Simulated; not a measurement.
ZrH: strain energy, fitted

ZrH, P4_2/mmc, a = 3.190 Å, c = 4.991 Å. The structure is a COD entry; whether it is the stable form wasn't checked. The program: PBEsol, PAW, 420 eV, Γ-centred 16×16×10 mesh on 4 atoms, Gaussian smearing 0.10 eV; no spin polarisation. Series: biaxial strain in the a-b plane, c and atoms relaxed; x is the strain in per cent. y is the free energy over the unstrained cell, V0 = 12.698 Å³/atom.

| x (%) | y (meV/atom) |
| --- | --- |
| -3.0 | ? |
| -2.0 | 5.23 |
| -1.0 | 1.32 |
| 0.0 | 0.00 |
| 1.0 | 1.12 |
| 2.0 | 4.40 |
| 3.0 | 9.48 |

Task: Fit y = c2 x² + c3 x³ to the other rows, turn c2 into a modulus, and predict the missing energy.

Result: Least squares on the rows shown. y = 1.206 x² − 0.05127 x³. In eV per unit strain² c2 is 12.06; M is the biaxial modulus (E = M V0 ε²): 12.06 × 160.2 / (12.698) = 152 GPa. The unstrained cell keeps some stress along the strain, worth a slope of -0.10 meV/atom per %, which the form leaves out. At x = -3.0 the fit asked for gives 12.24 meV/atom. The run gave 11.86 meV/atom, so the fit is 0.38 meV/atom too high, 3.2 % of the span of the series, against an rms of 0.03 meV/atom on the fitted rows. The row lies outside the fitted range. With a term in x⁴ added, a fit to the same known rows predicts 12.29 meV/atom, no real gain.

Wall-clock times with 4 atoms in the input, where recorded: PBEsol single point, 11 s on one thread of Arm Neoverse V1; PBEsol cell relaxation (6 runs), 40 to 55 s each on one thread of Arm Neoverse V2. Each time covers all that its run computed. The hosts were shared with other jobs. The program was a development build.
